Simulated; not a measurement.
MgSe: energy above lowest point against volume scale

Free energy against uniform scaling of the volume at fixed shape and fractions; periodic cell, basis, potentials, k mesh and filling as listed. The results are calculated, by an electronic-structure code.

The cell before it is scaled or strained (space group F-43m, No. 216):
```
MgSe
1.0
      0.0000     2.9689     2.9689
      2.9689     0.0000     2.9689
      2.9689     2.9689     0.0000
Mg Se
1 1
Direct
  0.00000 0.00000 0.00000
  0.25000 0.25000 0.25000
```

Settings of every row: functional x:slater c:lda; dispersion none; accuracy medium; potentials PAW; wave cutoff 500 eV; density cutoff 2000 eV; k mesh 5x5x5; k shift 0x0x0; occupations fixed; smearing width 0 eV; spin none; SCF threshold exponent -5.

Limits: loose SCF threshold; the cell comes from a prototype or a list of computed structures and needn't be the stable phase.

```
row  volume scale  V (Å³/atom)  energy above lowest point (meV/atom)
  1          0.92       24.075                                  10.4
  2        0.9467       24.774                                   1.8
  3        0.9733        25.47                                     0
  4             1       26.169                                   4.2
  5        1.0267       26.868                                  13.5
  6        1.0533       27.564                                  27.2
  7          1.08       28.262                                     ?
```

Question: what energy above lowest point should row 7 give?

Worked fit of energy above lowest point. Take u = (V_r/V)^(2/3) − 1 with V_r = 25.819 Å³ an atom, which is twice the finite (Eulerian) strain; such expansions in the strain, on which the Birch-Murnaghan equation of state is built, carry the rest volume and the bulk modulus. The shown rows have u = 0.04773, 0.02793, 0.00911, -0.00894, -0.0262, -0.04266. Least squares give energy above lowest point = 1.41 − 230.7 × u + 8775 × u² meV/atom; a straight line predicts inner rows, each left out in turn, worse (root mean square 6.9 against 0.04 meV/atom). All shown rows lie on it to the printed digit. Its lowest point lies at u = 0.0131, or V = 25.32 Å³ an atom, and the curvature there gives the bulk modulus at fixed shape and fractions, B = (4/9)(1 + u)² E″(u)/V = 50.7 GPa. The withheld row has u = -0.05849, so the fit gives 1.41 − 230.7 × (-0.05849) + 8775 × (-0.05849)² = 44.9 meV/atom.

The calculation gave 44.9 meV/atom. The fit meets it to the printed digit. This row lies beyond the range of the fit.

Run times: 7 timed runs behind this (inputs of 2 atoms) needed 1.2 to 1.6 s of wall time each (median 1.4 s), on one thread (processor not recorded). The program was a development build.
